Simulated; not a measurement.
Input and command of a plane-wave DFT calculation:

```yaml
crystal:
  lattice:
    - [11.9, 0.0, 0.0]
    - [0.0, 9.3, 0.0]
    - [0.0, 0.0, 3.3749194315]
  atoms:
    - { symbol: Cs, position: [0.3796009399, 0.5, 0.0], spin: 0.5 }
    - { symbol: Cl, position: [0.6203990601, 0.5, 0.5], spin: 0.5 }
basis:
  ecutwfc: 420
kpoints:
  mp_grid: { grid: [1, 1, 19] }
hamiltonian:
  xc: pbe
scf:
  occupations: { method: gaussian, width: 0.05 }
output:
  forces: true
  stress: true
  eigenvalues: true
  populations: true
  write_density: true
  write_potential: true
  elf: true
  volumetric_format: npy
magnetization:
  spin_polarized: true
relax:
  adjacent_minimum: "off"
  f_tol: 0.01
  max_steps: 45
  cell: { fix: [a, b, alpha, beta, gamma], stress_tol: 0.03 }
```

```bash
dft run input.yaml --threads 2 --pin off --max-ram 5120MiB --backend cpu --events-out ev --progress --plain --runs-dir out
```

Processor: Arm Neoverse V2, 2 threads, on a host shared with other jobs.

Problem. Estimate time, memory and problem size.

Solution. About 4 min on 2 threads of Arm Neoverse V2 (shared host), peak memory 0.8 GiB. It solves 13 bands at 10 k points (the mesh reduced by the symmetry that the task leaves, which can be less than the crystal's) with about 13793 plane waves (on the last cell), in 223 SCF iterations over 26 ionic steps.
